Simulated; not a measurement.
Write the native input for the program that does the following.

```yaml
Task: elastic constants
Functional: BLYP
Potentials_or_basis: all-electron LAPW, scalar-relativistic
Cutoff: 240 eV (chosen from the basis error)
Basis_error_allowed: 0.001 eV/atom
k_mesh: 6 × 6 × 6
Occupations: methfessel-paxton, width 0.1 eV
Spin: no spin polarisation
```

The system is ZrCu.

```
Zr Cu
1.0
     3.25266    0.00000    0.00000
     0.00000    3.25266    0.00000
     0.00000    0.00000    3.25266
Zr Cu
1 1
Direct
  0.50000 0.50000 0.50000
  0.00000 0.00000 0.00000
```

The cell comes from a database or a generator and needn't be the stable form of this composition.

One way to write it, as run:

input.yaml

```yaml
crystal:
  lattice:
    - [3.25266425, 0.0, 0.0]
    - [0.0, 3.25266425, 0.0]
    - [0.0, 0.0, 3.25266425]
  atoms:
    - { symbol: Zr, position: [0.5, 0.5, 0.5] }
    - { symbol: Cu, position: [0.0, 0.0, 0.0] }
kpoints:
  mp_grid: { grid: [6, 6, 6] }
scf:
  occupations: { method: methfessel_paxton, width: 0.1 }
hamiltonian:
  xc: blyp
  pseudopotentials: { kind: all_electron, lapw: { basis_error: 0.001 } }
output:
  forces: true
  stress: true
elastic:
  mode: relaxed_ion
  stencil: two_point
```

Potentials or basis: all-electron LAPW, scalar-relativistic.

Run with:

```console
$ dft run input.yaml --threads 1 --pin off --max-ram 3072MiB --backend cpu --events-out ev --progress --plain --runs-dir out
```

Results of the run:

```json
{"Pressure": "6.9 GPa", "Band gap on the k mesh": "none (metal or under the smearing width)", "Elastic constants C11, C12, C44": "168, 122, 20 GPa", "Voigt bulk modulus": "137 GPa"}
```

Caveat: the k mesh is thin for a metal, which can move the energy by tens of meV per atom; a metal's response needs a denser mesh; the cell is more than 3 GPa from zero pressure, which shifts response properties; elastic constants of metals need much finer meshes, so these are rough.

Run time: 89 s on 1 thread of Intel(R) Xeon(R) Processor @ 2.70GHz (shared host), peak memory 0.4 GiB.
